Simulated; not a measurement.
Geometry optimisation: input, command and trajectory.

```yaml
crystal:
  lattice:
    - [0.0, 0.0, 8.0273839048]
    - [5.3430750973, 5.3430750973, 4.0136919524]
    - [-5.3430750973, 5.3430750973, 4.0136919524]
  atoms:
    - { symbol: W, position: [0.4657250361, 0.25, 0.75] }
    - { symbol: W, position: [0.9657250361, 0.25, 0.75] }
    - { symbol: W, position: [0.4657250361, 0.75, 0.25] }
    - { symbol: W, position: [0.9742035092, 0.7445232361, 0.2460745171], spin: 0.5 }
    - { symbol: W, position: [0.7842749639, 0.75, 0.75] }
    - { symbol: W, position: [0.2842749639, 0.75, 0.75] }
    - { symbol: W, position: [0.7842749639, 0.25, 0.25] }
    - { symbol: W, position: [0.2842749639, 0.25, 0.25] }
    - { symbol: "N", position: [0.7398916494, 0.7486018957, 0.2654074806], spin: 0.5 }
    - { symbol: O, position: [0.2474940931, 0.75, 0.25] }
    - { symbol: O, position: [0.7474940931, 0.25, 0.75] }
    - { symbol: O, position: [0.2474940931, 0.25, 0.75] }
    - { symbol: O, position: [0.0025059069, 0.25, 0.25] }
    - { symbol: O, position: [0.5025059069, 0.25, 0.25] }
    - { symbol: O, position: [0.0025059069, 0.75, 0.75] }
    - { symbol: O, position: [0.5025059069, 0.75, 0.75] }
    - { symbol: O, position: [0.875, 0.25, 0.0] }
    - { symbol: O, position: [0.375, 0.25, 0.0] }
    - { symbol: O, position: [0.875, 0.75, 0.5] }
    - { symbol: O, position: [0.375, 0.75, 0.5] }
    - { symbol: O, position: [0.625, 0.5, 0.25] }
    - { symbol: O, position: [0.125, 0.5, 0.25] }
    - { symbol: O, position: [0.625, 0.0, 0.75] }
    - { symbol: O, position: [0.125, 0.0, 0.75] }
    - { symbol: O, position: [0.625, 0.75, 0.0] }
    - { symbol: O, position: [0.125, 0.75, 0.0] }
    - { symbol: O, position: [0.625, 0.25, 0.5] }
    - { symbol: O, position: [0.125, 0.25, 0.5] }
    - { symbol: O, position: [0.875, 0.5, 0.75] }
    - { symbol: O, position: [0.375, 0.5, 0.75] }
    - { symbol: O, position: [0.875, 0.0, 0.25] }
    - { symbol: O, position: [0.375, 0.0, 0.25] }
  host:
    lattice:
      - [5.3430750973, 0.0, 0.0]
      - [0.0, 5.3430750973, 0.0]
      - [0.0, 0.0, 4.0136919524]
    atoms:
      - { symbol: W, position: [0.5, 0.0, 0.9314500722] }
      - { symbol: W, position: [0.0, 0.5, 0.0685499278] }
      - { symbol: O, position: [0.5, 0.0, 0.4949881861] }
      - { symbol: O, position: [0.0, 0.5, 0.5050118139] }
      - { symbol: O, position: [0.25, 0.25, 0.0] }
      - { symbol: O, position: [0.25, 0.75, 0.0] }
      - { symbol: O, position: [0.75, 0.75, 0.0] }
      - { symbol: O, position: [0.75, 0.25, 0.0] }
basis:
  ecutwfc: 420
  xc_grid: 2
kpoints:
  mp_grid: { grid: [2, 2, 2], shift: [0.0, 0.0, 0.0] }
hamiltonian:
  xc: pbe
scf:
  occupations: { method: gaussian, width: 0.01 }
output:
  forces: true
  stress: false
  eigenvalues: true
  populations: true
  charged_corrections: { defect_position: [0.74749409, 0.75, 0.25] }
magnetization:
  spin_polarized: true
relax:
  adjacent_minimum: "off"
  f_tol: 0.025
  max_steps: 45
```

```bash
dft run input.yaml --threads 4 --pin off --max-ram 10240MiB --backend cpu --events-out ev --progress --plain --runs-dir out
```

Computed with DFT PBE, scalar-relativistic, plane waves, PAW.

The cell holds a point defect: N on a O site (c), neutral.

Of 17 frames 6 are shown, positions in Å and forces in eV/Å; the SCF threshold varies from step to step. The mark taken_back stands on steps that the optimiser undid.

```xyz
32
Lattice="0.0000 0.0000 8.0274 5.3431 5.3431 4.0137 -5.3431 5.3431 4.0137" Properties=species:S:1:pos:R:3:forces:R:3 pbc="T T T" step=1 free_energy_over_end_meV_per_atom=8.98
W    -2.6715    5.3431    7.7522    0.0420   -0.2578   -0.0689
W    -2.6715    5.3431   11.7659   -0.0435    0.2012   -0.0691
W     2.6715    5.3431    7.7522   -0.0054   -0.1085    1.0651
W     2.6632    5.2928   11.7963    0.1040    1.6792   -0.5069
W     0.0000    8.0146   12.3162    0.4218   -0.4172   -0.1393
W     0.0000    8.0146    8.3025    0.2669   -0.2599   -0.0437
W     0.0000    2.6715    8.3025   -0.4654   -0.4582   -0.1133
W     0.0000    2.6715    4.2888   -0.3218   -0.3140   -0.0445
N     2.5817    5.4179   10.0093    0.4339   -0.4625   -0.5928
O     2.6715    5.3431    6.0004   -0.0627    0.0513   -0.1594
O    -2.6715    5.3431   10.0141    0.0003   -0.0007    0.0598
O    -2.6715    5.3431    6.0004   -0.0002    0.0075    0.0602
O     0.0000    2.6715    2.0270    0.0116    0.0128    0.1780
O     0.0000    2.6715    6.0407    0.0497    0.0528   -0.0187
O     0.0000    8.0146    6.0407   -0.0042    0.0022    0.1607
O     0.0000    8.0146   10.0543   -0.0422    0.0407    0.0107
O     1.3358    1.3358    8.0274    0.1191   -0.0628   -0.0225
O     1.3358    1.3358    4.0137   -0.0750    0.1484    0.0288
O     1.3358    6.6788   12.0411   -0.4705    0.4333    0.2751
O     1.3358    6.6788    8.0274   -0.2736    0.2847   -0.1547
O     1.3358    4.0073    8.0274   -0.0140   -0.0400   -0.0781
O     1.3358    4.0073    4.0137   -0.6533   -0.7090    0.1302
O    -4.0073    4.0073    8.0274    0.0347    0.1146   -0.0153
O    -4.0073    4.0073    4.0137   -0.0731   -0.0547    0.0191
O     4.0073    4.0073    8.0274   -0.0554    0.0651    0.0264
O     4.0073    4.0073    4.0137    0.5044   -0.5298   -0.0585
O    -1.3358    4.0073    8.0274   -0.0584    0.1455   -0.0235
O    -1.3358    4.0073    4.0137    0.1217   -0.0795    0.0287
O    -1.3358    6.6788   12.0411   -0.0783   -0.0429   -0.0131
O    -1.3358    6.6788    8.0274    0.0457    0.1087    0.0209
O    -1.3358    1.3358    8.0274    0.3601    0.2922    0.0800
O    -1.3358    1.3358    4.0137    0.1811    0.1574   -0.0208
32
Lattice="0.0000 0.0000 8.0274 5.3431 5.3431 4.0137 -5.3431 5.3431 4.0137" Properties=species:S:1:pos:R:3:forces:R:3 pbc="T T T" step=4 free_energy_over_end_meV_per_atom=4.69
W    -2.6733    5.3559    7.7582    0.0067   -0.0883    0.0017
W    -2.6729    5.3524   11.7723   -0.0093    0.0515    0.0115
W     2.6647    5.2976    7.7700   -0.0185   -0.3050    0.1813
W     2.6648    5.3001   11.7473    0.0105   -0.0840   -0.1022
W     0.0286    7.9968   12.3210   -0.0140   -0.0443    0.0113
W     0.0204    8.0032    8.3064    0.0432   -0.0572   -0.0355
W    -0.0382    2.6472    8.3088    0.0294   -0.0341    0.0230
W    -0.0272    2.6561    4.2941   -0.0855   -0.1001   -0.0368
N     2.6693    5.3379    9.9527   -0.0141    0.0112    0.1778
O     2.6650    5.3433    6.0037    0.0083   -0.0031    0.0295
O    -2.6737    5.3626   10.0223   -0.0010   -0.0088    0.0065
O    -2.6712    5.3540    6.0083   -0.0031    0.0151    0.0030
O    -0.0379    2.6520    2.0360    0.0144    0.0163   -0.0229
O     0.0000    2.6890    6.0486   -0.0048   -0.0039   -0.0220
O     0.0302    7.9997    6.0482   -0.0061    0.0073   -0.0248
O    -0.0080    8.0371   10.0606    0.0081   -0.0087   -0.0163
O     1.3329    1.3515    8.0396    0.0139   -0.0322   -0.0035
O     1.3337    1.3484    4.0206    0.0005    0.0312    0.0155
O     1.3406    6.6901   12.0246   -0.0642    0.0493   -0.0144
O     1.3376    6.6882    8.0386   -0.0431    0.0653    0.0049
O     1.3186    4.0011    8.0355    0.1112    0.1638   -0.0930
O     1.3166    4.0017    3.9791   -0.0148    0.0136   -0.0091
O    -4.0092    4.0227    8.0352    0.0046    0.0203   -0.0020
O    -4.0076    4.0222    4.0199   -0.0053    0.0137    0.0026
O     4.0171    4.0041    8.0353   -0.0860    0.1309   -0.0923
O     4.0209    4.0045    3.9768    0.0201   -0.0116    0.0069
O    -1.3404    4.0192    8.0379   -0.0115    0.0323   -0.0084
O    -1.3387    4.0219    4.0191    0.0054    0.0179    0.0070
O    -1.3380    6.6962   12.0508    0.0031   -0.0234    0.0045
O    -1.3357    6.6902    8.0349    0.0053    0.0338    0.0137
O    -1.3457    1.3414    8.0155    0.0558    0.0611   -0.0204
O    -1.3413    1.3423    4.0253    0.0406    0.0705    0.0023
32
Lattice="0.0000 0.0000 8.0274 5.3431 5.3431 4.0137 -5.3431 5.3431 4.0137" Properties=species:S:1:pos:R:3:forces:R:3 pbc="T T T" step=7 free_energy_over_end_meV_per_atom=2.59
W    -2.6745    5.2969    7.7579   -0.0016   -0.1736    0.0328
W    -2.6744    5.2946   11.7714   -0.0055   -0.1792    0.0360
W     2.6664    5.2579    7.7756    0.0133    0.0064    0.0220
W     2.6666    5.2712   11.7526    0.0039    0.0020    0.0783
W     0.0144    7.9507   12.3183   -0.0517   -0.1028   -0.0360
W     0.0082    7.9551    8.3083   -0.0645   -0.0819   -0.0541
W    -0.0203    2.6055    8.3055    0.0548   -0.0979   -0.0324
W    -0.0138    2.6104    4.2955    0.0691   -0.0883   -0.0549
N     2.6674    5.3454    9.9606    0.0006   -0.0046   -0.0240
O     2.6674    5.3768    6.0106    0.0008    0.0131   -0.0618
O    -2.6744    5.3572   10.0216    0.0001    0.0174   -0.0417
O    -2.6738    5.3546    6.0079   -0.0012    0.0224   -0.0349
O    -0.0256    2.6627    2.0323    0.0007    0.0184    0.0427
O     0.0057    2.6908    6.0496   -0.0072    0.0157    0.0394
O     0.0190    8.0059    6.0451    0.0032    0.0191    0.0448
O    -0.0115    8.0359   10.0623    0.0061    0.0127    0.0364
O     1.3507    1.3740    8.0499   -0.0372    0.0616    0.0120
O     1.3513    1.3687    4.0337   -0.0519    0.0742    0.0161
O     1.3521    6.7150   12.0323    0.0112    0.0088   -0.0003
O     1.3517    6.7168    8.0533   -0.0196    0.0406    0.0023
O     1.3064    4.0337    8.0116   -0.0424   -0.0132   -0.0037
O     1.2996    4.0306    3.9754   -0.0033    0.0109   -0.0055
O    -4.0282    4.0417    8.0228    0.0577    0.0828   -0.0129
O    -4.0276    4.0456    4.0078    0.0366    0.0647   -0.0088
O     4.0192    4.0230    8.0097    0.0303   -0.0120    0.0030
O     4.0242    4.0192    3.9725    0.0102    0.0007    0.0065
O    -1.3319    4.0304    8.0224   -0.0514    0.0744   -0.0113
O    -1.3334    4.0339    4.0079   -0.0319    0.0539   -0.0053
O    -1.3445    6.7059   12.0629    0.0356    0.0567    0.0095
O    -1.3445    6.7005    8.0486    0.0518    0.0665    0.0117
O    -1.3461    1.3595    8.0208   -0.0214   -0.0034   -0.0066
O    -1.3440    1.3607    4.0404    0.0049    0.0337    0.0003
32
Lattice="0.0000 0.0000 8.0274 5.3431 5.3431 4.0137 -5.3431 5.3431 4.0137" Properties=species:S:1:pos:R:3:forces:R:3 pbc="T T T" step=11 free_energy_over_end_meV_per_atom=8.22 taken_back
W    -2.6797    5.2361    7.7570   -0.1384   -0.3092   -0.1484
W    -2.7001    5.2222   11.7749    0.4133    0.3759   -0.1066
W     2.6583    5.2098    7.7868    0.4357    0.9477   -0.3703
W     2.6386    5.2479   11.7732   -0.4510   -0.3541    0.7652
W    -0.0193    7.9119   12.2909    0.5676    0.4924    0.5840
W     0.0473    7.8844    8.3034   -0.8614    0.5513    0.1828
W     0.0234    2.5579    8.2932   -0.1721    0.7515    0.7170
W    -0.0026    2.5355    4.2751    0.4345    0.7708    0.4586
N     2.6256    5.3983    9.9755    0.3199   -0.2649   -0.0721
O     2.6948    5.4180    6.0266   -0.1248   -0.1053   -0.2911
O    -2.6853    5.3589   10.0180   -0.0073   -0.1311    0.1240
O    -2.6712    5.3655    5.9977    0.0050   -0.0288    0.1647
O     0.0538    2.7340    2.0363   -0.0875   -0.1779   -0.4086
O    -0.0591    2.6549    6.0479    0.1758   -0.1543   -0.4770
O     0.0510    8.0071    6.0357    0.0642   -0.2282   -0.2347
O    -0.0380    8.0613   10.0599   -0.1351    0.0640   -0.1895
O     1.4634    1.4842    8.0553    0.4278   -0.4173   -0.1529
O     1.4584    1.4430    4.0506   -0.2041    0.0778    0.0353
O     1.4228    6.8020   11.9689    0.2190   -0.1443    0.0264
O     1.4627    6.7993    8.1882    0.3042   -0.1632   -0.3828
O     1.2332    4.1575    7.9549   -0.9388   -0.7906    0.0339
O     1.1615    4.1245    4.0261    0.7555    0.2657    0.0564
O    -4.1381    4.1305    7.9891    0.4603    0.1466   -0.0320
O    -4.1388    4.1413    4.0099   -0.0820   -0.1690   -0.0445
O     3.9407    3.9578    8.0499    0.1806   -0.2656    0.0951
O     3.9586    3.9804    3.8750   -0.3982    0.0517   -0.0067
O    -1.3870    3.9664    7.9995   -0.3231    0.1328    0.0118
O    -1.4176    3.9615    3.9987   -0.2871    0.0796   -0.0855
O    -1.2941    6.6660   12.0606   -0.2044   -0.5842   -0.0333
O    -1.2268    6.6064    8.0551   -0.1324    0.1379   -0.0573
O    -1.2276    1.3087    8.1038   -0.8085   -0.7789   -0.1411
O    -1.3072    1.2977    4.0091    0.5927    0.2208   -0.0233
32
Lattice="0.0000 0.0000 8.0274 5.3431 5.3431 4.0137 -5.3431 5.3431 4.0137" Properties=species:S:1:pos:R:3:forces:R:3 pbc="T T T" step=14 free_energy_over_end_meV_per_atom=0.15
W    -2.6863    5.2454    7.7510    0.0016   -0.0127   -0.0143
W    -2.6908    5.2404   11.7670    0.0341    0.0270   -0.0126
W     2.6587    5.2693    7.7852   -0.0235    0.0150    0.0742
W     2.6400    5.2808   11.7992   -0.0115    0.0065    0.1026
W    -0.0186    7.9393   12.3034   -0.0680    0.0260    0.0515
W     0.0006    7.9270    8.2944   -0.0058    0.0104    0.0166
W     0.0207    2.5810    8.3067   -0.0708   -0.0768   -0.0058
W     0.0302    2.5875    4.2975    0.0499    0.0925   -0.0621
N     2.6607    5.3653    9.9865    0.0503    0.0082   -0.0583
O     2.6775    5.3955    6.0203   -0.0053   -0.0041   -0.0766
O    -2.6716    5.3435   10.0137   -0.0012   -0.0023    0.0091
O    -2.6829    5.3508    5.9980    0.0010   -0.0099    0.0051
O     0.0510    2.7264    2.0289   -0.0180    0.0019    0.0609
O    -0.0279    2.6412    6.0518    0.0161    0.0015    0.0687
O     0.0520    7.9806    6.0325   -0.0051   -0.0081   -0.0152
O    -0.0706    8.0747   10.0455    0.0121   -0.0042    0.0056
O     1.4654    1.4671    8.0489    0.0561   -0.0518   -0.0191
O     1.4607    1.4551    4.0454    0.0274   -0.0012    0.0042
O     1.4453    6.8202   11.9639    0.0761   -0.0579   -0.0618
O     1.4457    6.8118    8.1108    0.0322    0.0074    0.0115
O     1.2244    4.1363    7.9677    0.0227    0.0567   -0.0679
O     1.1904    4.1365    4.0640   -0.0093   -0.0099    0.0570
O    -4.1282    4.1299    8.0023   -0.0066   -0.0294    0.0000
O    -4.1454    4.1357    3.9877   -0.0204   -0.0076   -0.0064
O     3.9241    3.9422    8.0690    0.0210   -0.0216    0.0060
O     3.9115    3.9511    3.9035   -0.0660    0.0689   -0.0516
O    -1.4144    3.9518    8.0041   -0.0118    0.0282    0.0017
O    -1.4371    3.9395    4.0030   -0.0410    0.0173   -0.0154
O    -1.2472    6.6089   12.0617    0.0136    0.0223    0.0050
O    -1.2548    6.6238    8.0345    0.0100   -0.0050    0.0080
O    -1.2422    1.2849    8.1080    0.0030   -0.0170    0.0206
O    -1.2391    1.2871    3.9912   -0.0627   -0.0712   -0.0394
32
Lattice="0.0000 0.0000 8.0274 5.3431 5.3431 4.0137 -5.3431 5.3431 4.0137" Properties=species:S:1:pos:R:3:forces:R:3 pbc="T T T" step=17 free_energy_over_end_meV_per_atom=0.00
W    -2.6860    5.2408    7.7518   -0.0050    0.0143   -0.0059
W    -2.6916    5.2375   11.7655    0.0109    0.0069   -0.0004
W     2.6553    5.2737    7.7874   -0.0212    0.0138    0.0154
W     2.6341    5.2838   11.8066   -0.0081    0.0173   -0.0138
W    -0.0243    7.9407   12.3018   -0.0105    0.0163    0.0023
W    -0.0005    7.9293    8.2931   -0.0119    0.0152    0.0030
W     0.0229    2.5760    8.3080   -0.0116   -0.0040    0.0050
W     0.0353    2.5866    4.2975   -0.0049    0.0134   -0.0150
N     2.6648    5.3671    9.9892    0.0052   -0.0006    0.0070
O     2.6756    5.3997    6.0198    0.0014   -0.0005   -0.0111
O    -2.6700    5.3437   10.0125   -0.0004   -0.0004    0.0026
O    -2.6816    5.3459    5.9986   -0.0006   -0.0020    0.0011
O     0.0564    2.7323    2.0308   -0.0013    0.0006    0.0111
O    -0.0297    2.6313    6.0538    0.0014    0.0015    0.0161
O     0.0532    7.9748    6.0300    0.0009   -0.0022   -0.0069
O    -0.0745    8.0818   10.0433    0.0025   -0.0012    0.0034
O     1.4793    1.4764    8.0502    0.0135   -0.0127   -0.0038
O     1.4745    1.4658    4.0456    0.0070   -0.0038   -0.0011
O     1.4555    6.8317   11.9487    0.0091   -0.0093   -0.0049
O     1.4591    6.8283    8.1170    0.0159   -0.0112    0.0008
O     1.2142    4.1491    7.9568    0.0120    0.0117   -0.0099
O     1.1770    4.1476    4.0806   -0.0036   -0.0065    0.0062
O    -4.1355    4.1368    8.0031   -0.0024   -0.0096    0.0036
O    -4.1606    4.1492    3.9812   -0.0043   -0.0020   -0.0005
O     3.9128    3.9318    8.0724    0.0176   -0.0149    0.0005
O     3.8937    3.9429    3.8964    0.0009    0.0003   -0.0005
O    -1.4219    3.9421    8.0059    0.0101   -0.0064   -0.0001
O    -1.4519    3.9258    4.0011   -0.0069    0.0032   -0.0020
O    -1.2362    6.5975   12.0600   -0.0008   -0.0025    0.0022
O    -1.2415    6.6137    8.0352   -0.0042   -0.0084    0.0003
O    -1.2298    1.2725    8.1205   -0.0041   -0.0065    0.0009
O    -1.2263    1.2749    3.9825   -0.0068   -0.0098   -0.0057
```

The run took 6.1 min on 4 threads of Intel(R) Xeon(R) Platinum 8488C (Sapphire Rapids), with other jobs on the host, peak memory 2.2 GiB.

Spin-orbit coupling is left out, which matters for the bands of heavy elements.